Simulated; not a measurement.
## Al$_{3}$GaN$_{4}$: how the plane-wave cutoff moves the results

Level of theory: DFT PBE, scalar-relativistic, plane waves, PAW.

```cif
data_structure
_symmetry_space_group_name_H-M 'P 1'
_symmetry_Int_Tables_number 1
_cell_length_a 5.0377
_cell_length_b 3.1254
_cell_length_c 5.4112
_cell_angle_alpha 90.000
_cell_angle_beta 90.036
_cell_angle_gamma 90.000
_cell_volume 85.20
loop_
_atom_site_label
_atom_site_type_symbol
_atom_site_fract_x
_atom_site_fract_y
_atom_site_fract_z
_atom_site_occupancy
Al1 Al 0.50010 0.50000 0.16728 1
Al2 Al 0.00076 0.50000 0.83496 1
Al3 Al 0.00089 0.00000 0.33158 1
Ga1 Ga 0.49971 0.00000 0.66616 1
N1 N 0.11014 0.00000 0.66630 1
N2 N 0.12259 0.50000 0.16717 1
N3 N 0.62590 0.50000 0.84128 1
N4 N 0.62351 0.00000 0.32526 1
```

- Γ-centred k-mesh: 6×8×4
- occupation rule: Gaussian smearing, 0.02 eV
- spin treatment: unpolarised
- valence charge of the PAW sets: Al 3, Ga 13, N 5

The atoms stay fixed while the plane-wave cutoff is varied. ΔE is the energy extrapolated to zero smearing, less that of the reference run (850 eV). The cell isn't necessarily relaxed at this level. Pressure is positive in compression and holds a correction for the finite cutoff (Pulay stress).

Times are rough; the reference took 97 s on 2 threads of Intel(R) Xeon(R) Processor @ 2.50GHz (Skylake/Cascade Lake), on a shared host, peak memory 0.69 GiB.

Task: One run gave ΔE = 0.40 meV/atom and P = 5.01 GPa. Which plane-wave cutoff did it use, of 150, 200, 250, 300, 350, 380, 420, 460, 520, 600, 700?

Result: 520 eV. All runs:

| cutoff (eV) | ΔE (meV/atom) | P (GPa) | largest change of a force component (eV/Å) | gap on mesh (eV) | plane waves at Γ | wall time (s) |
| --- | --- | --- | --- | --- | --- | --- |
| 150 | 9741 | 19.03 | 0.577 | 1.334 | 355 | 14 |
| 200 | 2871 | 16.73 | 0.123 | 2.947 | 557 | 16 |
| 250 | 703 | 10.56 | 0.296 | 3.355 | 761 | 20 |
| 300 | 151 | 5.13 | 0.027 | 3.552 | 1033 | 21 |
| 350 | 35.0 | 4.71 | 0.006 | 3.568 | 1263 | 24 |
| 380 | 13.4 | 4.92 | 0.002 | 3.571 | 1413 | 27 |
| 420 | 3.09 | 5.01 | 0.001 | 3.576 | 1681 | 31 |
| 460 | 0.76 | 5.01 | 0.000 | 3.577 | 1905 | 36 |
| 520 | 0.40 | 5.01 | 0.000 | 3.578 | 2257 | 38 |
| 600 | 0.21 | 5.00 | 0.000 | 3.578 | 2833 | 60 |
| 700 | 0.10 | 4.99 | 0.000 | 3.578 | 3575 | 79 |
| 850 | 0.00 | 4.99 | 0.000 | 3.578 | 4761 | 97 |